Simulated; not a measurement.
**Calculated ⁴³Ca NMR of the central transition for CaTiO₃**

Cell: a computed structure from the Materials Project (it need not be an observed phase), atoms as given.

Space group Pnma (No. 62); a = 5.4628, b = 7.6364, c = 5.3720 Å.

```
site  Wyckoff  site symmetry       x       y       z
  Ca       4c            .m.  0.5424  0.7500  0.5091
  Ti       4b             -1  0.5000  0.5000  0.0000
  O9       4c            .m.  0.4813  0.7500  0.0768
 O13       8d              1  0.7896  0.9598  0.7903
```

One atom of each set is listed.

Method: Kohn–Sham DFT, r2SCAN, plane waves and PAW, scalar-relativistic, 500 eV cutoff, Γ-centred 5×3×5 k-points, Fermi–Dirac smearing 0.02 eV.

⁴³Ca has I = 7/2 and Q = -40.80 mb (Pyykkö 2018); at 23.5 T its Larmor frequency is ν₀ = 67.4 MHz. Only the quadrupole interaction is simulated: positions count from each site's isotropic chemical shift, and J coupling is left out, as are shift anisotropy and dipolar coupling, which fast spinning averages.

Simulated pattern of one Ca site (fast magic-angle spinning, Gaussian broadening 0.01 kHz):

(offset (kHz), height): (-0.3881, 0), (-0.3780, 0), (-0.3679, 5), (-0.3578, 8), (-0.3476, 8), (-0.3375, 9), (-0.3274, 9), (-0.3173, 9), (-0.3071, 9), (-0.2970, 10), (-0.2869, 13), (-0.2768, 28), (-0.2667, 32), (-0.2565, 34), (-0.2464, 37), (-0.2363, 41), (-0.2262, 46), (-0.2161, 57), (-0.2059, 96), (-0.1958, 93), (-0.1857, 74), (-0.1756, 68), (-0.1654, 65), (-0.1553, 64), (-0.1452, 65), (-0.1351, 68), (-0.1250, 73), (-0.1148, 85), (-0.1047, 100), (-0.0946, 80), (-0.0845, 67), (-0.0744, 60), (-0.0642, 55), (-0.0541, 51), (-0.0440, 48), (-0.0339, 45), (-0.0237, 40), (-0.0136, 13), (-0.0035, 0), (0.0066, 0)

**Question.** Which |C_Q| and η does the pattern imply?

**Answer.** The pattern spans 0.353 kHz before broadening and its centre of gravity is at -0.152 kHz, which fixes P_Q; the places of the horns and steps fix η. That gives P_Q = 2.00 MHz, |C_Q| = 1.94 MHz and η = 0.44. The sign of C_Q can't be read from the pattern.

The run behind this (20 atoms in its input) took 80 s of wall time on one thread of Arm Neoverse V1. Command: `dft run input.yaml --threads 1 --pin off --max-ram 2560MiB --backend cpu --events-out ev --progress --plain --runs-dir out`. The host was shared, so the time is rough. The program was a development build.
